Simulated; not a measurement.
## MnCl2 under changes of volume

One of the cells (22.840 Å³/atom); the others are scaled copies at fixed shape and fractional positions:

```
Mn Cl
1.0
     1.84300    1.06406    5.82333
    -1.84300    1.06406    5.82333
     0.00000   -2.12811    5.82333
Mn Cl
1 2
Cartesian
  0.0000 0.0000 0.0000
  0.0000 0.0000 4.3675
  0.0000 0.0000 13.1025
```

* Program: an electronic-structure code
* Functional: PBE
* Potentials or basis: built-in PAW
* Cutoff: 420 eV (not typed: the program's choice for these potentials)
* k mesh: 9 × 9 × 9
* Occupations: fermi-dirac, width 0.05 eV
* Spin: collinear spin, ferromagnetic start
* Starting moments: [4.0, 0.0, 0.0] μB

```csv
volume (Å³/atom),energy over the lowest point (meV/atom),pressure (GPa),gap on the mesh (eV),largest force (eV/Å)
21.469,8.31,2.7,1.46,0.192
21.926,2.50,1.4,1.56,0.314
22.383,0.00,0.3,1.65,0.427
22.840,0.46,-0.6,1.73,0.531
23.297,3.58,-1.5,1.81,0.627
23.753,9.07,-2.3,1.88,0.716
24.210,?,?,?,?
```

**Question.** What does the run at 24.210 Å³/atom give?

**Answer.** Energy over the lowest point 16.70 meV/atom; pressure -3.0 GPa; gap on the mesh 1.95 eV; largest force 0.798 eV/Å.

Worked out: A Birch-Murnaghan fit of order 3 (a polynomial in V^(-2/3)) to the other rows has its minimum at 22.54 Å³/atom with B0 = V·E''(V) = 49 GPa and B' = 4.4 at fixed shape and positions, which overstates the stiffness. It gives 16.71 meV/atom at 24.210 Å³/atom, against the run's 16.70, and -dE/dV = -3.0 GPa, against -3.0. A straight line through the other rows of the gap, of slope 4.14 eV per unit of ln V, extrapolates to 1.97 eV, against the run's 1.95.

Energies are extrapolated to zero smearing.

Caveats: odd divisions of the mesh miss points on the zone boundary, where band edges often lie, so the gap on the mesh can be too wide; the cell's inner coordinates are idealised or old, which leaves forces on the atoms; a cell with one magnetic atom can't hold antiferromagnetic order, which such compounds often take.

A mesh can miss the band edges.

Cost: 7 timed runs behind this (PBE single point; inputs of 3 atoms) took 4.5 to 7 s of wall time each (median 4.7 s), on 2 threads of Intel Xeon 6975P-C (Granite Rapids). Launch command: `dft run input.yaml --threads 2 --pin off --max-ram 5120MiB --backend cpu --events-out ev --progress --plain --runs-dir out`. The hosts were shared, so the times are rough. The program was a development build.
